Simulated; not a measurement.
Be2C (Fm-3m) from a database structure, relaxed with r2SCAN in a plane-wave code. It is cubic, Fm-3m (No. 225); a = 4.321 Å in the conventional setting, 6.72 Å³ an atom. Around Be lie 4 C at 1.87 Å; around C lie 8 Be at 1.87 Å.

The axes x, y and z are those of this cell:
```
CELL_PARAMETERS angstrom
0.00000 2.16049 2.16049
2.16049 0.00000 2.16049
2.16049 2.16049 0.00000
ATOMIC_POSITIONS crystal
Be 0.75000 0.75000 0.75000
Be 0.25000 0.25000 0.25000
C 0.00000 0.00000 0.00000
```

Unstrained: PBE gives an indirect gap of 1.173 eV, from Γ to X; the least direct gap is 4.147 eV at Γ. With r2SCAN the valence top lies at Γ and the conduction bottom at X, 1.531 eV higher; the smallest vertical gap, at Γ, is 4.648 eV. HSE06 gives an indirect gap of 1.912 eV, from Γ to X; the least direct gap is 5.144 eV at Γ. Meshes: PBE 10×10×10, r2SCAN 10×10×10, HSE06 8×8×8. Strains are changes of length per length. After each strain the atoms were relaxed again with r2SCAN in this cell and within any symmetry left, so distortions that break it or need a larger cell weren't tested; points keep the names that they have in the unstrained zone. Calculated for a static, non-magnetic cell.

Question: One strain changed the r2SCAN stress by xx +0.17, yy +0.17, zz -28.47 GPa (compression positive) and the gap by -0.384 eV (PBE), -0.402 eV (r2SCAN), -0.407 eV (HSE06). Which kind of strain was it, and roughly how large?

Answer: Uniaxial +5.17 % along z, other directions held. The pattern of the stress gives the kind; the size needs the stiffness, so it is an estimate.

Question: One strain changed the r2SCAN stress by xx +20.50, yy +20.50, zz +0.76 GPa (compression positive) and the gap by -0.208 eV (PBE), -0.210 eV (r2SCAN), -0.200 eV (HSE06). Which kind of strain was it, and roughly how large?

Answer: Biaxial -2.97 % in x and y, z held. The pattern of the stress gives the kind; the size needs the stiffness, so it is an estimate.

Question: One strain changed the r2SCAN stress by xx +0.04, yy -22.39, zz +0.04 GPa (compression positive) and the gap by -0.299 eV (PBE), -0.313 eV (r2SCAN), -0.317 eV (HSE06). Which kind of strain was it, and roughly how large?

Answer: Uniaxial +3.98 % along y, other directions held. The pattern of the stress gives the kind; the size needs the stiffness, so it is an estimate.

Question: One strain changed the r2SCAN stress by xx +37.13, yy +37.13, zz -0.01 GPa (compression positive) and the gap by -0.381 eV (PBE), -0.388 eV (r2SCAN), -0.370 eV (HSE06). Which kind of strain was it, and roughly how large?

Answer: Epitaxial -4.98 % in the xy plane, free normal strain +0.24 %. The pattern of the stress gives the kind; the size needs the stiffness, so it is an estimate.

The meshes of the hybrids are coarse, so their gaps aren't converged to the digits shown.

Wall time of the runs with 3 atoms in the input: PBE single point (5 runs), 0.35 to 0.5 s each; r2SCAN single point (5 runs), 0.67 to 1.1 s each; HSE06 single point (5 runs), 12 to 16 s each. They ran on 4 threads of Arm Neoverse V2. Launch command: `dft run input.yaml --threads 4 --pin off --max-ram 4608MiB --backend cpu --events-out ev --progress --plain --runs-dir out`. The times give a sense of scale, and aren't a controlled comparison. The hosts were shared, so the times are rough. The program was a development build.
